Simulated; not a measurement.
## Sn on a Hf site in HfO2, calculated

Computed with a plane-wave PAW code (scalar-relativistic, PAW set soft_2): PBE, no spin polarisation, 420 eV cutoff, k-mesh 2×2×2 shifted by half a step.

The relaxed host crystal (Kohn–Sham gap 4.04 eV):

```cif
data_structure
_symmetry_space_group_name_H-M 'P 1'
_symmetry_Int_Tables_number 1
_cell_length_a 5.1609
_cell_length_b 5.2121
_cell_length_c 5.3519
_cell_angle_alpha 90.000
_cell_angle_beta 99.666
_cell_angle_gamma 90.000
_cell_volume 141.92
loop_
_atom_site_label
_atom_site_type_symbol
_atom_site_fract_x
_atom_site_fract_y
_atom_site_fract_z
_atom_site_occupancy
Hf1 Hf 0.27573 0.45706 0.70837 1
Hf2 Hf 0.72427 0.95706 0.79163 1
Hf3 Hf 0.72427 0.54294 0.29163 1
Hf4 Hf 0.27573 0.04294 0.20837 1
O1 O 0.44918 0.74279 0.97665 1
O2 O 0.55082 0.24279 0.52335 1
O3 O 0.55082 0.25721 0.02335 1
O4 O 0.44918 0.75721 0.47665 1
O5 O 0.06712 0.32865 0.34842 1
O6 O 0.93288 0.82865 0.15158 1
O7 O 0.93288 0.67135 0.65158 1
O8 O 0.06712 0.17135 0.84842 1
```

Supercell of 24 atoms, rows of the matrix [[-1,0,-1],[1,1,0],[1,-1,0]] times the cell vectors; Sn on a Hf site at (0.276, 0.457, 0.708) in fractions of the cell above. Atoms are relaxed at the host's cell. The cell loses 1 of its 8 Hf, so this is a heavily doped crystal.

Distances from the Sn atom (Å), by shell of the perfect crystal:

```csv
shell,perfect crystal,"relaxed, charge 0"
2 O,2.06 (2.05 to 2.07),2.06 (2.05 to 2.07)
3 O,2.16 (2.15 to 2.17),2.14 (2.12 to 2.16)
2 O,2.27,2.32 (2.24 to 2.41)
```

```
charge  gap of the cell on the mesh (eV)           carriers
     0                              3.58  none in the bands
```

On this mesh the host's own supercell has a gap of 4.31 eV.

Formation energy of the neutral defect: 6.00 eV, taking atoms from and to the elements' standard states (no corrections for gases), so it belongs to those chemical potentials alone.

Relaxed cell at charge 0:

```
HfO2 Sn_Hf charge 0
1.0
    -4.2678    0.0000   -5.2715
     5.1609    5.2121   -0.0054
     5.1609   -5.2121   -0.0054
Sn Hf O
1 7 16
Direct
  0.2998 0.0178 0.5513
  0.2900 0.5107 0.0552
  0.2093 0.4486 0.4901
  0.2063 0.9434 0.9841
  0.7090 0.4880 0.9466
  0.7119 0.9871 0.4451
  0.7915 0.0537 0.0113
  0.7903 0.5555 0.5114
  0.0273 0.1066 0.3711
  0.0230 0.6058 0.8669
  0.4718 0.1344 0.8860
  0.4736 0.6345 0.3897
  0.9729 0.3882 0.1363
  0.9668 0.8870 0.6380
  0.5231 0.3666 0.6070
  0.5256 0.8680 0.1079
  0.6542 0.0238 0.6953
  0.6495 0.5216 0.1946
  0.8500 0.8050 0.9789
  0.8512 0.3062 0.4766
  0.3510 0.4797 0.8067
  0.3513 0.9756 0.3018
  0.1497 0.6975 0.5247
  0.1509 0.1946 0.0234
```

Caveats: semilocal functionals make gaps too small, which shifts levels too; small supercell, so energies and levels can be off by tenths of an eV; only one start was made, so other minima are possible.

Tin behaves as an isovalent substituent here: Sn(IV) replaces Hf(IV), so the neutral cell needs no compensating carriers. The gap nevertheless falls from 4.31 to 3.58 eV on the same mesh. The likely reason is an empty Sn 5s–O 2p antibonding state below the Hf 5d conduction states, since the Sn 5s shell is much lower in energy than Hf 5d. The gap alone doesn't show whether this state is localised or already forms a band at this concentration.

The lattice responds mildly because the two ions are similar in size. The shorter Sn–O contacts change little, while the outermost pair spreads to 2.24 and 2.41 Å. The longest contact is weak, which suggests a pull towards the sixfold coordination tin prefers in its own dioxide.

The formation energy of 6.00 eV probably reflects mostly the greater oxygen affinity of hafnium rather than a misfit of tin in the lattice, so it doesn't imply low solubility relative to the two oxides. Whether the Sn-derived state would trap electrons remains open without negatively charged cells.

Time and hardware: 5 of the runs behind this (inputs of 12 to 24 atoms) needed 1.7 to 14 s of wall time each (median 13 s), on 8 threads of Intel Xeon 6975P-C (Granite Rapids). For example: PBE single point (24 atoms), 1.7 s; PBE cell relaxation (2 runs, 12 atoms), 13 s each; PBE relaxation (24 atoms), 14 s. Launch command: `dft run input.yaml --threads 8 --pin off --max-ram 16384MiB --backend cpu --events-out ev --progress --plain --runs-dir out`. The times give a sense of scale, and aren't a controlled comparison. The machines were shared with other jobs. The program was a development build.
